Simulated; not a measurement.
**MnIr under changes of volume**

One of the cells (12.885 Å³/atom); the others are scaled copies at fixed shape and fractional positions:

```
CELL_PARAMETERS angstrom
1.32460 0.76476 4.23986
-1.32460 0.76476 4.23986
0.00000 -1.52951 4.23986
ATOMIC_POSITIONS crystal
Ir 0.00000 0.00000 0.00000
Mn 0.50000 0.50000 0.50000
```

The cell comes from a database or a generator and needn't be the stable form of this composition.

- Program: an electronic-structure code
- Functional: PBEsol
- Potentials or basis: all-electron LAPW, scalar-relativistic
- Cutoff: 323 eV (chosen from the basis error)
- Basis error allowed: 0.0005 eV/atom
- k mesh: 12 × 12 × 12
- Occupations: fermi-dirac, width 0.05 eV
- Spin: collinear spin, ferromagnetic start
- Starting moments: [0.6, 4.0] μB

| volume (Å³/atom) | energy over the lowest point (meV/atom) | pressure (GPa) | moment (μB per cell) |
| --- | --- | --- | --- |
| 12.112 | 12.89 | 10.5 | 0.66 |
| 12.369 | 1.20 | 3.9 | 0.92 |
| 12.627 | 0.00 | -2.3 | 1.07 |
| 12.885 | 8.23 | -7.7 | 1.20 |
| 13.143 | 24.69 | -12.5 | 1.33 |
| 13.400 | 48.38 | -16.6 | 1.47 |
| 13.658 | ? | ? | ? |

**Question.** What does the run at 13.658 Å³/atom give?

**Answer.** Energy over the lowest point 77.85 meV/atom; pressure -19.9 GPa; moment 1.63 μB per cell.

Worked out: A Birch-Murnaghan fit of order 3 (a polynomial in V^(-2/3)) to the other rows has its minimum at 12.53 Å³/atom with B0 = V·E''(V) = 296 GPa and B' = 5.0 at fixed shape and positions, which overstates the stiffness. It gives 78.61 meV/atom at 13.658 Å³/atom, against the run's 77.85, and -dE/dV = -20.6 GPa, against -19.9. A parabola through the other rows of the moment, of slope 0.27 μB per Å³/atom there, extrapolates to 1.54 μB, against the run's 1.63.

Energies are extrapolated to zero smearing.

Caveats: the moment fell far below its start of 4 μB, so a state of higher moment may lie lower in energy (some runs).

The runs don't all hold the same shells in valence.

Time and hardware: 7 timed runs behind this (PBEsol single point; inputs of 2 atoms) took 1.8 to 2.2 min of wall time each (median 2 min), on 2 threads of Arm Neoverse V1. Launch command: `dft run input.yaml --threads 2 --pin off --max-ram 6144MiB --backend cpu --events-out ev --progress --plain --runs-dir out`. The hosts were shared, so the times are rough. The program was a development build.
